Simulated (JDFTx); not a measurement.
**RbH under changes of volume**

One of the cells (27.503 Å³/atom); the others are scaled copies at fixed shape and fractional positions:

```
Rb H
1.0
     0.00000    3.01850    3.01850
     3.01850    0.00000    3.01850
     3.01850    3.01850    0.00000
Rb H
1 1
Direct
  0.00000 0.00000 0.00000
  0.50000 0.50000 0.50000
```

| Quantity | Value |
| --- | --- |
| Program | JDFTx 1.7.0 (patched build) |
| Functional | PBE |
| Potentials or basis | PseudoDojo-SR-PBE-0.5-standard |
| Cutoff | 980 eV |
| Density cutoff | 7837 eV |
| k mesh | 8 × 8 × 8 |
| Occupations | fermi-dirac, width 0.05 eV |
| Spin | no spin polarisation |

| volume (Å³/atom) | energy over the lowest point (meV/atom) | pressure (GPa) | gap on the mesh (eV) |
| --- | --- | --- | --- |
| 25.852 | ? | ? | ? |
| 26.402 | 2.18 | 0.6 | 2.90 |
| 26.953 | 0.65 | 0.3 | 2.91 |
| 27.503 | 0.00 | 0.1 | 2.92 |
| 28.053 | 0.15 | -0.2 | 2.93 |
| 28.603 | 1.03 | -0.4 | 2.93 |
| 29.153 | 2.57 | -0.5 | 2.93 |

Problem. What does the run at 25.852 Å³/atom give?

Solution. Energy over the lowest point 4.69 meV/atom; pressure 0.9 GPa; gap on the mesh 2.89 eV.

Worked out: A Birch-Murnaghan fit of order 3 (a polynomial in V^(-2/3)) to the other rows has its minimum at 27.67 Å³/atom with B0 = V·E''(V) = 11.4 GPa and B' = 3.7. It gives 4.67 meV/atom at 25.852 Å³/atom, against the run's 4.69, and -dE/dV = 0.9 GPa, against 0.9. A straight line through the other rows of the gap, of slope 0.319 eV per unit of ln V (its deformation potential), extrapolates to 2.90 eV, against the run's 2.89.

Energies are extrapolated to zero smearing.

A mesh can miss the band edges. Spin-orbit coupling on Rb is left out.

Cost: 7 timed runs behind this (PBE equation of state; inputs of 2 atoms) took 56 to 62 s of wall time each (median 58 s), on one thread of Arm Neoverse V2. Launch command: `jdftx -c 1 -i RbH.in -o RbH.out`. The hosts were shared with other jobs, which can slow a run.
